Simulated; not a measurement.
The system is LaCoO3.

```xyz
10
Lattice="2.7107 1.5650 4.3285 -2.7107 1.5650 4.3285 0.0000 -3.1300 4.3285" Properties=species:S:1:pos:R:3 pbc="T T T"
La    0.0000    0.0000    9.7391
La    0.0000    0.0000    3.2464
Co    0.0000    0.0000    6.4927
Co    0.0000    0.0000    0.0000
O     1.2140   -1.0273    7.5748
O    -1.4967   -0.5377    7.5748
O     0.2827    1.5650    7.5748
O    -1.2140    1.0273    5.4106
O     1.4967    0.5377    5.4106
O    -0.2827   -1.5650    5.4106
```

* Program: an electronic-structure code
* Task: relaxation of cell and atoms
* Functional: PBE
* Potentials or basis: built-in PAW
* Cutoff: 420 eV (not typed: the program's choice for these potentials)
* k mesh: 6 × 6 × 6
* Occupations: fermi-dirac, width 0.05 eV
* Spin: collinear spin, ferromagnetic start
* Starting moments: [0.0, 0.0, 2.0, 2.0, 0.0, 0.0, 0.0, 0.0, 0.0, 0.0] μB

At the start: volume 11.02 Å³/atom.

Q: Where does the relaxation end?

A: It ends after 8 steps and the volume is 11.32 Å³/atom (+2.7 %); space group R-3c (No. 167, to 0.05 Å); moment 1.16 μB per cell.

Step by step:
```
step  energy change (eV)  largest force (eV/Å)  volume (Å³)
   1              0.0000                0.1098       110.17
   2             -0.0302                0.1146       112.17
   3             -0.0386                0.0767       113.01
   4             -0.0421                0.0013       113.22
   5             -0.0430                0.0001       113.06
   6             -0.0573                0.0003       113.06
   7             -0.0568                0.0000       113.19
   8             -0.0573                0.0000       113.19
```

Final structure:
```
CELL_PARAMETERS angstrom
2.74103 1.58254 4.34912
-2.74103 1.58254 4.34912
0.00000 -3.16507 4.34912
ATOMIC_POSITIONS crystal
La 0.75000 0.75000 0.75000
La 0.25000 0.25000 0.25000
Co 0.50000 0.50000 0.50000
Co 0.00000 0.00000 0.00000
O 0.68998 0.25000 0.81002
O 0.25000 0.81002 0.68998
O 0.81002 0.68998 0.25000
O 0.31002 0.75000 0.18998
O 0.75000 0.18998 0.31002
O 0.18998 0.31002 0.75000
```

Caveat: the plane-wave basis is chosen anew once the cell has moved, so the energies of steps on either side of that aren't comparable; the pressure holds a Pulay correction of +0.7 GPa for the finite cutoff.

Cost: the PBE cell relaxation behind this (10 atoms in its input) took 2.1 min (wall time) on 4 threads of Intel Xeon at 2.7 GHz, with a peak memory of 0.79 GiB. Command: `dft run input.yaml --threads 4 --pin off --max-ram 11264MiB --backend cpu --events-out ev --progress --plain --runs-dir out`. The host was shared with other jobs. The program was a development build.
